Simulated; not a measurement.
# Ca3SnO: one candidate of a structure search

The task: take a trial cell of Ca3SnO to zero force and stress.

Program: an electronic-structure code. Level of theory: DFT PBE, scalar-relativistic, plane waves, PAW. These are calculated values, not measurements.

**What is known from experiment.**

Powder X-ray diffraction on a polycrystalline sample at room temperature gives a = 4.8245 ± 0.0008 Å [1]; an empirical value quoted from earlier work is 4.83 Å [2]. The two agree to about 0.1%. Thermal expansion and zero-point motion make the room-temperature cell larger than a static one, by roughly a few tenths of a percent.

The transport values belong to a p-type metal, not to the stoichiometric crystal. Polycrystalline material with 1.44 × 10¹⁹ holes per cm³ has a thermopower of 94 μV K⁻¹ and a resistivity of 7.3 mΩ cm at 290 K, with a residual resistivity of 3.2 mΩ cm [1]. The thermopower is best compared with a calculation at that hole density; the resistivity also contains defect scattering. The electronic heat capacity coefficient, 1.71 mJ K⁻² mol⁻¹ [1], likewise calls for a density of states at the doped Fermi level.

X-ray photoemission at room temperature from films grown on yttria-stabilized zirconia places the bulk Ca 2p₃/₂ level at 346.8 eV and bulk Sn 3d₅/₂ near 484.8 eV, with 0.5 eV total resolution [2]. The binding energies are calibrated with a gold film, and both bulk peaks were separated from surface components by curve fitting [2], so their positions depend partly on that fit.

Sources

[1] "Thermoelectric Properties of Antiperovskite Calcium Oxides Ca3PbO and Ca3SnO" (2016, arXiv:1604.06541)
[2] "Growth of Antiperovskite Oxide Ca3SnO Films by Pulsed Laser Deposition" (2017, arXiv:1710.03406)

The runs below aren't set against these values.

### 1 The system as given

The structure is cubic, space group Pm-3m (No. 221). The conventional cell has a = 4.709 Å, b = 4.709 Å, c = 4.709 Å, α = 90.00°, β = 90.00°, γ = 90.00°. Around Ca (site symmetry 4/mmm) lie 2 Sn at 2.35 Å and 8 Ca at 3.33 Å and 4 O at 3.33 Å. Around Sn (site symmetry m-3m) lie 6 Ca at 2.35 Å. Around O (site symmetry m-3m) lie 12 Ca at 3.33 Å.

As a file:

```cif
data_structure
_symmetry_space_group_name_H-M 'P 1'
_symmetry_Int_Tables_number 1
_cell_length_a 4.7092
_cell_length_b 4.7092
_cell_length_c 4.7092
_cell_angle_alpha 90.000
_cell_angle_beta 90.000
_cell_angle_gamma 90.000
_cell_volume 104.43
loop_
_atom_site_label
_atom_site_type_symbol
_atom_site_fract_x
_atom_site_fract_y
_atom_site_fract_z
_atom_site_occupancy
Ca1 Ca 0.00000 0.50000 0.50000 1
Ca2 Ca 0.50000 0.00000 0.50000 1
Ca3 Ca 0.50000 0.50000 0.00000 1
Sn1 Sn 0.50000 0.50000 0.50000 1
O1 O 0.00000 0.00000 0.00000 1
```

A structure generator made this guess: random cell by space group and Wyckoff sites (Pm-3m, No. 221). Its size is a rough estimate.

### 2 The guess as it stands, on a coarse mesh

input.yaml reads:

```yaml
crystal:
  lattice:
    - [4.70920533, 0.0, 0.0]
    - [0.0, 4.70920533, 0.0]
    - [0.0, 0.0, 4.70920533]
  atoms:
    - { symbol: Ca, position: [0.0, 0.5, 0.5] }
    - { symbol: Ca, position: [0.5, 0.0, 0.5] }
    - { symbol: Ca, position: [0.5, 0.5, 0.0] }
    - { symbol: Sn, position: [0.5, 0.5, 0.5] }
    - { symbol: O, position: [0.0, 0.0, 0.0] }
basis:
  ecutwfc: 420
kpoints:
  mp_grid: { grid: [4, 4, 4] }
hamiltonian:
  xc: pbe
scf:
  occupations: { method: gaussian, width: 0.1 }
  lower_state_search: "off"
output:
  forces: true
  stress: true
  eigenvalues: true
```

Command:

```sh
dft run input.yaml --threads 1 --pin off --max-ram 2560MiB --backend cpu --events-out ev --progress --plain --runs-dir out
```

Output, shortened:

```text
Warning: RAYON_NUM_THREADS=1 ignored (pool sized by the plan → 1); use --threads N
[...]
Pseudopotentials: kind: paw
Pseudopotential: Ca, paw, valence charge 10, recommended cutoff 420 eV (normal), Ca.paw
Pseudopotential: Sn, paw, valence charge 14, recommended cutoff 420 eV (normal), Sn.paw
Pseudopotential: O, paw, valence charge 6, recommended cutoff 420 eV (normal), O.paw
Functional definition: PBE
[...]
Crystal: 5 atoms, lattice volume = 104.434 Å³
Basis set: ecut = 420 eV, 2007 PW (Γ), exchange–correlation on 64×64×64 points (8 copies of the dense FFT grid, shifted against one another)
Bands: 30, of which v1, the nominal top of the filled ones, is band 25 counted from 1 (24 counted from 0)
Symmetry: 48 space group operations
[...]
SCF converged after 6 iterations
Free energy (F): -12031.198218 eV
[...]
E sigma→0 (E₀):  -12031.194697 eV
Entropy (-TS):   -0.007041 eV (-1.408 meV/atom)
Fermi energy:    10.163799 eV
[...]
--- Forces (eV/Å), atoms counted from 1 ---
  atom   1  Ca     0.00000000     0.00000000     0.00000000
  atom   2  Ca     0.00000000    -0.00000000    -0.00000000
  atom   3  Ca     0.00000000    -0.00000000    -0.00000000
  atom   4  Sn     0.00000000     0.00000000     0.00000000
  atom   5  O      0.00000000     0.00000000     0.00000000
[...]
--- Stress (GPa, compression-positive) ---
       48.891942      -0.000000       0.000000
        0.000000      48.891942       0.000000
        0.000000       0.000000      48.891942
  P = ⅓ Tr σ = 48.8919 GPa (488.919 kbar)
--- Band table (eV; the first three rows and the last of 10) ---
[...]
```

It took 1.8 s on 1 thread of Arm Neoverse V2, shared host; peak memory 0.33 GiB.

The probe gives pressure 48.9 GPa, largest force 0.00 eV/Å, gap on this mesh none (metal). A cheap, loose relaxation comes first.

[end of part 1 of 3]
